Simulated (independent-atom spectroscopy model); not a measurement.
Simulated microprobe data: single-scattering Monte Carlo (8000 tracks, Dirac elastic cross sections, Joy-Luo stopping), k-ratios against notional pure-element standards, absorption on the way out, no fluorescence or Coster-Kronig feeding. H to Be give no line.

Task: At 15 keV and take-off angle 52.5° a compound of density 7.676 g/cm³ gives the k-ratios Bi Mα 0.653, Se Lα 0.233. It holds only these elements. What is its simplest formula?

Result: The composition follows by iterating the matrix correction: BiSe, with mass fractions Bi 72.6 %, Se 27.4 %. The matrix corrections, mass fraction over k-ratio, are Bi 1.11, Se 1.18; the escaping fractions of the generated X-rays are Bi 0.78, Se 0.60.

Run: 0.52 s of CPU time on 1 thread of Intel(R) Xeon(R) Processor @ 2.60GHz (shared host), peak memory 0.87 GiB. The time includes the standards where they had not yet been cached.
